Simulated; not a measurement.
# Mo5Si3 (I4/mcm): from the first guess to the electronic structure, part 2 of 2

What volume does Mo5Si3 (I4/mcm) take, and is it a metal or an insulator at this level? The pressure is brought towards zero step by step, and the electronic structure follows.

DFT PBE, scalar-relativistic, plane waves, PAW.

**4. The electronic structure**

Contents of input.yaml:

```yaml
crystal:
  lattice:
    - [-4.8412865315, 4.8412865315, 2.4592299783]
    - [4.8412865315, -4.8412865315, 2.4592299783]
    - [4.8412865315, 4.8412865315, -2.4592299783]
  atoms:
    - { symbol: Si, position: [0.25, 0.25, 0.0] }
    - { symbol: Si, position: [0.75, 0.75, 0.0] }
    - { symbol: Si, position: [0.6671992012, 0.1671992012, 0.8343984025] }
    - { symbol: Si, position: [0.1671992012, 0.3328007988, 0.5] }
    - { symbol: Si, position: [0.3328007988, 0.8328007988, 0.1656015975] }
    - { symbol: Si, position: [0.8328007988, 0.6671992012, 0.5] }
    - { symbol: Mo, position: [0.75, 0.25, 0.5] }
    - { symbol: Mo, position: [0.25, 0.75, 0.5] }
    - { symbol: Mo, position: [0.2241617508, 0.0767916037, 0.3009533545] }
    - { symbol: Mo, position: [0.0767916037, 0.7758382492, 0.8526298528] }
    - { symbol: Mo, position: [0.7758382492, 0.9232083963, 0.6990466455] }
    - { symbol: Mo, position: [0.9232083963, 0.2241617508, 0.1473701472] }
    - { symbol: Mo, position: [0.2758382492, 0.5767916037, 0.8526298528] }
    - { symbol: Mo, position: [0.4232083963, 0.2758382492, 0.6990466455] }
    - { symbol: Mo, position: [0.7241617508, 0.4232083963, 0.1473701472] }
    - { symbol: Mo, position: [0.5767916037, 0.7241617508, 0.3009533545] }
basis:
  ecutwfc: 420
  ecutrho_ratio: 4
kpoints:
  mp_grid: { grid: [8, 8, 8] }
  band_path:
    path:
      - [[0.0, 0.0, 0.0], [0.0, 0.0, 0.5], [-0.5, 0.5, 0.5], [0.0, 0.0, 0.0], [0.31450847, 0.31450847, -0.31450847]]
      - [[-0.31450847, 0.68549153, 0.31450847], [-0.5, 0.5, 0.5]]
      - [[0.0, 0.0, 0.5], [0.25, 0.25, 0.25], [0.0, 0.5, 0.0], [0.0, 0.0, 0.0]]
    npoints: 10
hamiltonian:
  xc: pbe
scf:
  occupations: { method: gaussian, width: 0.05 }
  n_extra_bands: 56
output:
  forces: true
  stress: true
  eigenvalues: true
  populations: true
  dos: { projected: true, de: 0.02, nscf_kmesh: { grid: [12, 12, 12] } }
  bader: false
```

Started as:

```
$ dft run input.yaml --threads 4 --pin off --max-ram 10240MiB --backend cpu --events-out ev --progress --plain --runs-dir out
```

Log:

```text
Warning: RAYON_NUM_THREADS=4 ignored (pool sized by the plan → 4); use --threads N
scf.n_extra_bands = 56 over 82 filled bands (N_el = 164.0): the run solves 138 bands
Engine: dft, aarch64-unknown-linux-gnu
Pseudopotentials: kind: paw
Pseudopotential: Si, paw, valence charge 4, recommended cutoff 420 eV (normal), Si.paw
Pseudopotential: Mo, paw, valence charge 14, recommended cutoff 420 eV (normal), Mo.paw
Functional definition: PBE
  parameter kappa = 0.804
  parameter beta = 0.06672455060314922
  exchange = pbe_x(kappa = kappa, mu = beta*pi^2/3)
  correlation = pbe_c(beta = beta)
Crystal: 16 atoms, lattice volume = 230.558 Å³
Basis set: ecut = 420 eV, 4485 PW (Γ), exchange–correlation on 100×100×100 points (8 copies of the dense FFT grid, shifted against one another)
Bands: 138, of which v1, the nominal top of the filled ones, is band 82 counted from 1 (81 counted from 0)
Symmetry: 16 space group operations
Space group: I4/mcm (ITA 140), of the structure as read, at distance tolerance 6.1e-5 Å
k-points: 59 of 512
Non-local potential: Si, projectors of the file, l = 0: 2, l = 1: 2, l = 2: 2
Non-local potential: Mo, projectors of the file, l = 0: 3, l = 1: 2, l = 2: 2, l = 3: 1
PAW form: soft (Blöchl's): semilocal exchange-correlation on the pseudo side does not see the compensation charge
PAW one-centre angular grid: Si, 110 points (default); XC on 64 Gauss nodes
PAW one-centre angular grid: Mo, 590 points (default); XC on 64 Gauss nodes
Initial density: superposition of atomic densities (neutral atoms: chi_scale 0, normalization atom), corrected by the library's trained network
Initial wavefunctions: pseudopotential atomic-orbital guess
Functional: x = pbe(κ = 0.804, μ = 0.2195149727645171), c = pbe(β = 0.06672455060314922)
SCF iter   1: F=—  HF=-53381.478025 eV  |F-HF|=—  |Δ(HF+E_count)|=         —  Δρ=6.08e-3  dr2=5.08e-2  ethr=1.77e-3  ⟨swp⟩=5.1  Hψ=32387  notcnv=0  defer=1125
preconditioner: auto → Kerker (q_TF=auto, 2.578 Å⁻¹)  [metal: Δε(μ)=0.025 eV  Ē_g=9.485 eV  σ=0.050 eV  W_gap=0.28  n_scr=54 (ndim 8)  ℏωp=22.4 eV  f_vac=0.000  D(μ)=6.73/eV (n_scr^D=44)]
SCF iter   2: F=—  HF=-53381.474030 eV  |F-HF|=—  |Δ(HF+E_count)|=   3.99e-3  Δρ=3.46e-3  dr2=1.76e-2  ethr=3.10e-5  ⟨swp⟩=1.4  Hψ=9528  notcnv=0  defer=2022
SCF iter   3: F=—  HF=-53381.471960 eV  |F-HF|=—  |Δ(HF+E_count)|=   2.07e-3  Δρ=3.82e-4  dr2=2.48e-4  ethr=1.07e-5  ⟨swp⟩=2.2  Hψ=7459  notcnv=0  defer=2022
SCF iter   4: F=—  HF=-53381.471945 eV  |F-HF|=—  |Δ(HF+E_count)|=   1.46e-5  Δρ=7.39e-5  dr2=1.93e-5  ethr=1.51e-7  ⟨swp⟩=2.3  Hψ=8958  notcnv=0  defer=2022
SCF iter   5: F=—  HF=-53381.472144 eV  |F-HF|=—  |Δ(HF+E_count)|=   1.99e-4  Δρ=2.08e-5  dr2=2.23e-6  ethr=1.17e-8  ⟨swp⟩=2.0  Hψ=7275  notcnv=0  defer=2022
SCF iter   6: F=-53381.472143 eV  HF=-53381.472144 eV  |F-HF|=7.82e-8  |Δ(HF+E_count)|=   3.35e-7  Δρ=4.30e-6  dr2=9.77e-8  ethr=6.10e-11  ⟨swp⟩=10.3  Hψ=44915  notcnv=0
SCF 1 converged in 6 iterations: F = -53381.472143 eV  dr2 = 9.77e-8
NSCF: frozen V_eff on 83 k-points
NSCF: frozen V_eff on 163 k-points
SCF converged after 6 iterations
Free energy (F): -53381.472143 eV
Harris-Foulkes:  -53381.472144 eV  (|F-HF|=7.82e-8)
Internal energy: -53381.463432 eV  (E = F + TS)
E sigma→0 (E₀):  -53381.467787 eV
Entropy (-TS):   -0.008712 eV (-0.544 meV/atom)
Fermi energy:    18.417148 eV
--- Per-component energies (eV) ---
  E_band       = -641.884726
  E_kinetic    = 4684.312707
  E_local      = -9717.139977  (includes V_loc(G=0)·N_el)
  E_nonlocal   = 1580.102141
  E_hartree    = 3428.344377
  E_xc         = -2180.619359
  E_vxc        = -2590.493329  (∫ρ·V_xc dr)
  E_paw        = -35090.564780  (= ΣΔE_a)
  E_vpaw       = -1455.357200  (= ΣTr[D̂ρ^β])
  E_aug_tail   = 0.000381  (compensation charges beyond the density's cutoff)
  E_ewald      = -16085.898919
  E_smearing   = -0.008712  (= −TS)
  E_closure    = -0.000000  (closes the sum)
  Σ components = -53381.472143   (vs F -53381.472143, Δ=0.00e0)
--- Forces (eV/Å), atoms counted from 1 ---
  atom   1  Si    -0.00000000     0.00000000     0.00000000
  atom   2  Si    -0.00000000     0.00000000     0.00000000
  atom   3  Si     0.00374636     0.00374636     0.00000000
  atom   4  Si    -0.00374636     0.00374636     0.00000000
  atom   5  Si    -0.00374636    -0.00374636     0.00000000
  atom   6  Si     0.00374636    -0.00374636     0.00000000
  atom   7  Mo    -0.00000000     0.00000000     0.00000000
  atom   8  Mo     0.00000000     0.00000000     0.00000000
  atom   9  Mo     0.00165818     0.00100792    -0.00000000
  atom  10  Mo    -0.00100792     0.00165818    -0.00000000
  atom  11  Mo    -0.00165818    -0.00100792     0.00000000
  atom  12  Mo     0.00100792    -0.00165818     0.00000000
  atom  13  Mo     0.00165818    -0.00100792    -0.00000000
  atom  14  Mo    -0.00100792    -0.00165818    -0.00000000
  atom  15  Mo    -0.00165818     0.00100792     0.00000000
  atom  16  Mo     0.00100792     0.00165818    -0.00000000
  max |Σ_I F_I| component: 1.08e-17 eV/Å
--- Stress (GPa, compression-positive) ---
       -0.008054       0.000000       0.000000
        0.000000      -0.008054      -0.000000
        0.000000      -0.000000       0.033094
  P = ⅓ Tr σ = 0.0057 GPa (0.057 kbar)
--- Band table (eV; the first three rows and the last of 59) ---
  k-point 0: bands = ["-42.7803", "-42.6838", "-42.6569", "-42.6569", "-42.6191", "-42.6069", "-42.5827", "-42.5827", "-42.5579", "-42.4180", "-18.0083", "-17.0795", "-17.0735", "-17.0735", "-17.0419", "-17.0397", "-17.0397", "-16.9470", "-16.9263", "-16.9002", "-16.9002", "-16.8166", "-16.7629", "-16.7588", "-16.6991", "-16.6991", "-16.6160", "-16.6160", "-16.6052", "-16.5937", "-16.5497", "-16.5497", "-16.5381", "-16.5089", "-16.5089", "-16.4785", "-16.4724", "-16.4724", "-16.4500", "-15.7547", "6.8011", "8.5269", "9.5521", "9.8796", "9.8796", "11.6669", "12.2658", "12.3199", "12.3199", "12.6811", "13.6775", "13.6775", "13.7609", "13.8998", "13.9111", "13.9311", "13.9724", "13.9724", "14.6182", "14.6304", "14.6304", "14.7408", "14.7408", "14.9809", "14.9810", "15.2480", "15.5697", "15.5697", "15.8503", "16.3077", "16.3077", "16.3597", "16.3808", "16.4204", "16.7051", "17.2803", "17.2803", "17.9223", "18.2258", "18.2258", "18.6714", "18.7186", "18.9242", "18.9242", "19.1154", "19.2829", "19.2829", "19.3457", "19.3998", "19.9060", "20.1836", "20.3988", "20.3988", "20.4222", "20.9297", "20.9297", "20.9604", "21.0279", "21.0279", "21.1886", "21.2117", "21.6406", "21.6406", "21.8923", "21.8969", "22.2809", "22.9815", "22.9922", "23.3205", "23.3205", "23.5628", "23.6354", "24.4069", "24.4069", "24.7140", "24.8776", "24.8861", "25.3438", "25.3438", "26.0093", "26.3788", "26.3788", "26.5509", "26.5509", "27.2984", "27.2984", "27.9203", "27.9322", "28.1582", "28.3310", "28.7061", "28.7061", "28.8869", "29.3695", "29.3695", "29.5564", "30.1281", "30.4373"]
  k-point 1: bands = ["-42.7800", "-42.6833", "-42.6586", "-42.6560", "-42.6184", "-42.6097", "-42.5825", "-42.5809", "-42.5580", "-42.4180", "-18.0082", "-17.0946", "-17.0698", "-17.0621", "-17.0537", "-17.0391", "-17.0179", "-16.9472", "-16.9330", "-16.9078", "-16.8965", "-16.8193", "-16.7640", "-16.7562", "-16.6982", "-16.6974", "-16.6185", "-16.6109", "-16.6014", "-16.6000", "-16.5596", "-16.5450", "-16.5331", "-16.5089", "-16.5045", "-16.4925", "-16.4763", "-16.4629", "-16.4471", "-15.7547", "6.8420", "8.5174", "9.4490", "9.8811", "9.8898", "11.6506", "12.1406", "12.4081", "12.4083", "12.6995", "13.5222", "13.7078", "13.7156", "13.8879", "13.8916", "13.9224", "14.0298", "14.1544", "14.5559", "14.6136", "14.6557", "14.6993", "14.7464", "14.9654", "15.1268", "15.2733", "15.5583", "15.6918", "15.8570", "16.2509", "16.2879", "16.3467", "16.4584", "16.4714", "16.7417", "17.2152", "17.2997", "17.8641", "18.1377", "18.1822", "18.5805", "18.7366", "18.8145", "18.9705", "19.0841", "19.1405", "19.2636", "19.4082", "19.4919", "19.9804", "20.2102", "20.2294", "20.3644", "20.4522", "20.8385", "20.9259", "20.9292", "20.9415", "21.1223", "21.1879", "21.3216", "21.3295", "21.8010", "22.0844", "22.1374", "22.2107", "22.8919", "22.9482", "23.3223", "23.4830", "23.5470", "23.6798", "24.0889", "24.2765", "24.9527", "25.0150", "25.1775", "25.3445", "25.5287", "25.6529", "26.3037", "26.4545", "26.4993", "26.7263", "27.2161", "27.4106", "27.9369", "27.9944", "28.1245", "28.2425", "28.4338", "28.8031", "28.9641", "29.2526", "29.3298", "29.5399", "30.3909", "30.4526"]
  k-point 2: bands = ["-42.7793", "-42.6818", "-42.6628", "-42.6534", "-42.6171", "-42.6157", "-42.5818", "-42.5773", "-42.5581", "-42.4180", "-18.0081", "-17.1036", "-17.0790", "-17.0605", "-17.0374", "-17.0346", "-16.9968", "-16.9476", "-16.9429", "-16.9235", "-16.9000", "-16.8186", "-16.7629", "-16.7577", "-16.6953", "-16.6879", "-16.6228", "-16.6125", "-16.6052", "-16.5948", "-16.5733", "-16.5367", "-16.5299", "-16.5089", "-16.5074", "-16.4952", "-16.4839", "-16.4581", "-16.4408", "-15.7548", "6.9524", "8.4740", "9.2513", "9.8839", "9.8841", "11.6128", "12.0438", "12.3942", "12.5696", "12.8079", "13.3632", "13.5174", "13.7774", "13.9388", "13.9399", "13.9547", "14.0905", "14.2399", "14.4801", "14.5699", "14.7211", "14.7646", "14.7812", "14.8700", "15.3392", "15.3511", "15.6375", "15.8742", "15.9907", "16.1496", "16.2455", "16.3108", "16.5209", "16.6035", "16.8315", "17.0501", "17.3633", "17.7440", "17.9600", "18.0787", "18.3492", "18.6029", "18.8134", "18.9184", "18.9342", "19.0333", "19.3495", "19.3923", "19.6060", "19.9375", "20.0409", "20.2168", "20.2318", "20.6697", "20.7210", "20.8449", "20.8601", "20.8958", "20.9452", "21.1991", "21.4151", "21.5615", "22.0372", "22.0484", "22.3062", "22.4431", "22.6662", "22.8403", "23.4063", "23.6210", "23.7113", "23.8122", "23.9983", "24.2620", "24.8964", "24.9447", "25.3363", "25.3550", "25.4890", "25.9168", "26.1554", "26.3631", "26.4149", "27.0898", "27.1591", "27.7935", "27.9906", "28.0600", "28.0743", "28.0962", "28.2071", "28.9903", "29.0091", "29.1207", "29.1849", "29.4791", "30.4043", "30.5430"]
  k-point 58: bands = ["-42.7768", "-42.6694", "-42.6694", "-42.6539", "-42.6396", "-42.6149", "-42.5709", "-42.5709", "-42.5614", "-42.4180", "-18.0078", "-17.1029", "-17.0709", "-17.0709", "-17.0174", "-17.0174", "-16.9861", "-16.9621", "-16.9621", "-16.9461", "-16.8926", "-16.7880", "-16.7675", "-16.7376", "-16.6925", "-16.6925", "-16.6572", "-16.6226", "-16.5881", "-16.5825", "-16.5825", "-16.5778", "-16.5778", "-16.4914", "-16.4914", "-16.4818", "-16.4719", "-16.4719", "-16.4151", "-15.7549", "7.3669", "8.7587", "8.7587", "9.5063", "9.5749", "11.3916", "11.9351", "12.4660", "12.4660", "12.4702", "13.2903", "13.4869", "13.7304", "13.7304", "13.8876", "14.4281", "14.4281", "14.5071", "14.8322", "14.8322", "14.9949", "15.1414", "15.4460", "15.5225", "15.5225", "15.7729", "15.7831", "15.7831", "15.9020", "15.9660", "15.9660", "16.3706", "16.4270", "16.7480", "17.1516", "17.1516", "17.2007", "17.5109", "17.5428", "17.6157", "17.6157", "18.2054", "18.6370", "18.6370", "18.7063", "18.7649", "18.7649", "19.0658", "19.0917", "19.4273", "19.6713", "20.4785", "20.5030", "20.5030", "20.7222", "20.8965", "20.8965", "21.0805", "21.5560", "21.5560", "21.6918", "21.8781", "22.0980", "22.1096", "22.2491", "22.2491", "22.8310", "23.6512", "23.8688", "24.0512", "24.0512", "24.3957", "24.4531", "24.4531", "24.4873", "24.5597", "24.5597", "24.6215", "25.2863", "25.8466", "26.1498", "26.1498", "26.9898", "27.1407", "27.5262", "27.5262", "28.1552", "28.3868", "28.5406", "28.5416", "28.5742", "28.9648", "29.1903", "29.1903", "29.1928", "29.1928", "29.5856", "29.7159"]
--- Löwdin populations: 16 sites ---
  site symbol       q [e]
     0     Si      3.9871
     1     Si      3.9871
     2     Si      4.0244
     3     Si      4.0244
     4     Si      4.0244
     5     Si      4.0244
     6     Mo     13.8737
     7     Mo     13.8737
     8     Mo     13.8779
     9     Mo     13.8779
    10     Mo     13.8779
    11     Mo     13.8779
    12     Mo     13.8779
    13     Mo     13.8779
    14     Mo     13.8779
    15     Mo     13.8779
  spilling = 0.007058 (of n_electrons = 164.000000)
```

Wall time 2.6 min (4 threads of Arm Neoverse V1, shared host); peak memory 3.1 GiB.

Result: volume 14.410 Å³/atom, pressure 0.01 GPa, a metal on this mesh.

From the band file, the three levels under and over the Fermi level at the path's corners (eV, zero at the Fermi level):

| point | filled | empty |
| --- | --- | --- |
| Γ | -0.49 -0.19 -0.19 | 0.25 0.30 0.51 |
| X | -0.50 -0.42 -0.29 | 0.23 0.27 0.27 |
| M | -0.80 -0.80 -0.21 | 0.22 0.22 0.29 |
| Z | -0.62 -0.62 -0.51 | 0.00 0.13 0.13 |
| Z0 | -0.62 -0.62 -0.51 | 0.00 0.13 0.13 |
| P | -0.63 -0.34 -0.34 | 0.22 0.22 0.29 |
| N | -0.91 -0.48 -0.48 | 0.07 0.07 0.29 |

Bands that cross the Fermi level on the path (counted from 0), with the number of crossings: 80: 4, 81: 6, 82: 6, 83: 2, 84: 2.

The density of states, summed over windows 1 eV wide (Fermi level at zero):

| from | to | total | Mo 4d | Si 3p |
| --- | --- | --- | --- | --- |
| -7 | -6 | 2.05 | 0.75 | 0.85 |
| -6 | -5 | 7.17 | 3.18 | 2.78 |
| -5 | -4 | 11.72 | 6.95 | 3.74 |
| -4 | -3 | 16.13 | 11.02 | 4.22 |
| -3 | -2 | 14.60 | 11.69 | 1.93 |
| -2 | -1 | 10.71 | 9.08 | 0.95 |
| -1 | 0 | 9.37 | 8.11 | 0.66 |
| 0 | 1 | 13.57 | 12.02 | 0.75 |
| 1 | 2 | 10.10 | 8.80 | 0.69 |
| 2 | 3 | 14.39 | 11.45 | 1.67 |
| 3 | 4 | 8.14 | 4.31 | 2.05 |
| 4 | 5 | 7.52 | 2.69 | 2.42 |
| 5 | 6 | 8.14 | 2.24 | 2.82 |

Below -7 eV the file holds 9.9 more states, down to its end at -10 eV.

**5. Results**

What follows sums up all 2 parts. Changes of volume or cell count from the first structure of part 1.

| quantity | value |
| --- | --- |
| space group | I4/mcm (No. 140) |
| conventional cell | a = 9.683 Å, b = 9.683 Å, c = 4.918 Å, α = 90.00°, β = 90.00°, γ = 90.00° |
| volume | 14.410 Å³/atom |
| pressure | 0.01 GPa |
| gap | none (metal) |
| states at the Fermi level | about 12 (mean within 0.5 eV; 8.8 at the level itself) per eV per cell |

In words: Over the one relaxation shown the cell moved from 14.17 to 14.41 Å³/atom, a change of +1.7 %, where the pressure is zero within 0.01 GPa. There is no gap at this level of theory; the largest share of the states at the Fermi level is Mo 4d (92 % of the projected weight). Measured lattice constant a of Mo5Si3: 9.648 Å (300 K; powder; “Doping-induced superconductivity in the topological semimetal Mo5Si3”, 2020, arxiv:2010.16007). This calculation gives 9.683 Å (+0.4 %). The calculation is for 0 K without zero-point motion. A measured lattice constant c of Mo5Si3 is 4.903 Å (300 K; powder; “Doping-induced superconductivity in the topological semimetal Mo5Si3”, 2020, arxiv:2010.16007); the calculated 4.918 Å misses it by +0.3 %.
